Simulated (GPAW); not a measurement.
Runs of GPAW 26.7.0 on TiO2. Symmetry: P4_2/mnm, No. 136, tetragonal system. The conventional cell has a = 4.600 Å, b = 4.600 Å, c = 2.959 Å, α = 90.00°, β = 90.00°, γ = 90.00°. Around Ti (site symmetry mmm) lie 6 O at 1.95 to 1.98 Å. O (site symmetry m2m) has 3 Ti at 1.95 to 1.98 Å as nearest neighbours. The cell is a database's computed one.

```csv
task,level,potentials or basis,U,cell,k mesh,cutoff (eV),band path,band points,optimizer,fmax,max steps,grid spacing,gap on the mesh (eV),pressure (GPa),V0 of scaled cells (Å³/atom),relaxed volume (Å³/atom),B0 (GPa),largest force (eV/Å)
band structure,PBE,"GPAW PAW data sets (gpaw-data 1.2.1), fd",-,as given,4 × 4 × 6,-,"GXMGZRAZ,XR,MA",100,-,-,-,0.16 Å,1.87,-,-,-,-,0.06
band structure,r2SCAN,"GPAW PAW data sets (gpaw-data 1.2.1), pw",-,as given,4 × 4 × 6,800,"GXMGZRAZ,XR,MA",100,-,-,-,-,2.22,0.5,-,-,-,0.02
relaxation of cell and atoms,PBEsol,"PAW data sets generated in the run's folder for this functional, pw",-,relaxed,4 × 4 × 6,800,-,-,LBFGS,0.02 eV/Å,100,-,1.85,0.1,-,10.37,-,-
band structure,TASK,"GPAW PAW data sets (gpaw-data 1.2.1), pw",-,as given,4 × 4 × 6,800,"GXMGZRAZ,XR,MA",80,-,-,-,-,2.57,14.6,-,-,-,0.05
equation of state,PBE,"PAW data sets generated in the run's folder for this functional, pw",-,as given,4 × 4 × 6,800,-,-,-,-,-,-,-,-,(c),-,228,-
equation of state,optB88-vdW,"GPAW PAW data sets (gpaw-data 1.2.1), pw",-,as given,4 × 4 × 6,800,-,-,-,-,-,-,-,-,10.64,-,234,-
relaxation of cell and atoms,BP86,"PAW data sets generated in the run's folder for this functional, pw",-,relaxed,4 × 4 × 6,800,-,-,LBFGS,0.05 eV/Å,40,-,1.84,0.1,-,10.67,-,0.03
band structure,PBEsol+U,"PAW data sets generated in the run's folder for this functional, pw",Ti d U = 1 eV,as given,4 × 4 × 7,800,"GXMGZRAZ,XR,MA",100,-,-,-,-,(a),-0.3,-,-,-,0.02
band structure,PBE,"JTH PAW 2.0, PBE, pw",-,as given,4 × 4 × 6,800,"GXMGZRAZ,XR,MA",80,-,-,-,-,1.86,4.8,-,-,-,0.01
equation of state,PBE,"GPAW PAW data sets (gpaw-data 1.2.1), fd",-,as given,4 × 4 × 6,-,-,-,-,-,-,0.16 Å,-,-,10.74,-,226,-
relaxation of cell and atoms,PW91,"PAW data sets generated in the run's folder for this functional, pw",-,relaxed,4 × 4 × 6,800,-,-,BFGS,0.05 eV/Å,40,-,1.85,0.1,-,(b),-,0.03
band structure,PBEsol+U,"PAW data sets generated in the run's folder for this functional, pw",Ti d U = 3 eV,as given,4 × 4 × 7,800,"GXMGZRAZ,XR,MA",100,-,-,-,-,2.30,2.0,-,-,-,0.01
```

Alike in all rows: no spin polarisation; smearing fermi-dirac 0.05 eV.

**Question.** Estimate the missing entries.

**Answer.** (a) 1.98; (b) 10.65; (c) 10.69.

Caveats: the PAW data sets were made with another functional, which shifts forces and pressure a little (some runs); the real-space grid changes only in steps as the cell moves (some runs); the cell was scaled at fixed shape and fractional positions, which overstates the stiffness of a crystal with free parameters, most of all of layers and chains (some runs); the real-space grid adds noise to forces (some runs); the program truncates these outside data sets (some runs).

A k mesh can miss the band edges.

Not every run made on this cell is shown here.

Timing: 12 timed runs behind this (inputs of 6 atoms) needed 2.8 to 18 min of wall time each (median 6.4 min), on one thread of various AMD EPYC, Arm Neoverse and Intel Xeon processors. For example: PBEsol+U band structure (2 runs), 2.8 to 2.9 min each; BP86 cell relaxation, 6.4 min; optB88-vdW equation of state, 6.5 min; PW91 cell relaxation, 7.2 min; TASK band structure, 7.9 min; PBE equation of state (2 runs), 6.2 to 16 min each. The times give a sense of scale, and aren't a controlled comparison. The hosts were shared with other jobs, which can slow a run.
